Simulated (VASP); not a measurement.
## ZrRu in VASP: convergence with SIGMA

Crystal: ZrRu.

```xyz
2
Lattice="3.2530 0.0000 0.0000 0.0000 3.2530 0.0000 0.0000 0.0000 3.2530" Properties=species:S:1:pos:R:3 pbc="T T T"
Ru    0.0000    0.0000    0.0000
Zr    1.6265    1.6265    1.6265
```

* Program: VASP 6.6.1
* Task: single point
* Functional: PBE
* Potentials or basis: VASP PAW PBE potentials, release 64 (Ru_sv_GW, Zr_sv_GW)
* Cutoff: 600 eV
* k mesh: 8 × 8 × 8
* Occupations: fermi-dirac, width 0.3 eV
* Spin: no spin polarisation

These are the settings of the first run; the series varies SIGMA, with any setting tied to it.

Hardware: 1 thread of Intel(R) Xeon(R) Platinum 8488C (Sapphire Rapids), with other jobs on the host.

Question: The values tried are 0.3 eV, 0.2 eV, 0.15 eV, 0.1 eV, 0.05 eV, 0.02 eV, 0.01 eV, loosest first. From which on does the energy stay within 1 meV/atom of the tightest run that finished?

Answer: From 0.05 eV on.

```tsv
SIGMA	energy less the tightest run, at zero smearing (meV/atom)	pressure (GPa)	SCF cycles	CPU time (s)	peak memory (GiB)
0.3 eV	13.88	3.04	13	36	0.2
0.2 eV	1.20	2.44	13	35	0.2
0.15 eV	-0.79	2.25	13	34	0.2
0.1 eV	-1.04	2.09	13	33	0.2
0.05 eV	-0.48	1.93	13	34	0.2
0.02 eV	-0.07	1.86	13	33	0.19
0.01 eV	0.00	1.80	13	32	0.2
```

Against the tightest run, the pressure stays within 0.1 GPa from 0.02 eV on. Narrower smearing needs a denser k mesh, so at a fixed mesh the narrowest width isn't the most accurate. The tightest run that finished is the yardstick and may itself not be fully converged.
